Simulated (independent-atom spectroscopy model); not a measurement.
Simulated microprobe data: single-scattering Monte Carlo (8000 tracks, Dirac elastic cross sections, Joy-Luo stopping), k-ratios against notional pure-element standards, absorption on the way out, no fluorescence or Coster-Kronig feeding. H to Be give no line.

Q: At 15 keV and take-off angle 52.5° a compound of density 6.389 g/cm³ gives the k-ratios Sc Kα 0.280, Ag Lα 0.678. It holds only these elements. What is its simplest formula?

A: The composition follows by iterating the matrix correction: ScAg, with mass fractions Sc 29.4 %, Ag 70.6 %. The matrix corrections, mass fraction over k-ratio, are Sc 1.05, Ag 1.04; the escaping fractions of the generated X-rays are Sc 0.85, Ag 0.91.

Run: 0.67 s of CPU time on 1 thread of Intel(R) Xeon(R) Processor @ 2.60GHz (shared host), peak memory 0.87 GiB. The time includes the standards where they had not yet been cached.
